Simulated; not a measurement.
A (001) slab of NaZnSb (P4/nmm (No. 129)), 10 planes, outer planes Na (top) and Na (bottom), with 12 atoms (Na4Zn4Sb4) in a surface cell of A = 19.999 Å², as cut from the bulk:

```xyz
12
Lattice="4.4720 0.0000 0.0000 0.0000 4.4720 0.0000 0.0000 0.0000 27.6348" Properties=species:S:1:pos:R:3 pbc="T T T"
Na    2.2360    0.0000    7.5000
Sb    0.0000    2.2360    8.3957
Zn    0.0000    0.0000   10.0683
Zn    2.2360    2.2360   10.0683
Sb    2.2360    0.0000   11.7409
Na    0.0000    2.2360   12.6366
Na    2.2360    0.0000   14.9981
Sb    0.0000    2.2360   15.8938
Zn    0.0000    0.0000   17.5664
Zn    2.2360    2.2360   17.5664
Sb    2.2360    0.0000   19.2391
Na    0.0000    2.2360   20.1348
```

Method: DFT PBE, scalar-relativistic, plane waves, PAW. Settings: cutoff 420 eV, Γ-centred mesh 8×8×1 on the computed 12-atom cell, Gaussian smearing of 0.10 eV; no spin polarisation. The cell repeats along c with a dipole correction in the vacuum.

Against the same 12 atoms in the bulk, the slab as cut lies 0.472 eV higher and the relaxed slab 0.442 eV higher.

(1) Work out the surface energy before and after relaxation.

(2) What is the ideal work of this cut, per area?

Results:

(1) The slab has two faces, so γ = (E_slab − N·E_bulk)/(2A), the mean of both. As cut: 0.472/(2 × 19.999) = 0.0118 eV/Å², and 1 eV/Å² = 16.02 J/m², so γ = 0.19 J/m². Relaxed: 0.442/(2 × 19.999) = 0.0111 eV/Å² = 0.18 J/m². Relaxation recovers 6 % of the cost of cutting.

(2) Griffith's ideal work is 2γ: 0.38 J/m² if the new faces stay rigid, 0.35 J/m² if they relax. Other cuts parallel to this plane can cost less. One thickness was run, 10 planes, so γ can still shift with it.

Wall-clock times, where recorded: PBE single point (2 runs, 6 to 12 atoms), 13 to 48 s each; PBE cell relaxation (6 atoms), 1.9 min; PBE relaxation (12 atoms), 3.7 min. They ran on one thread (processor not recorded). This isn't a like-for-like benchmark. The program was a development build.
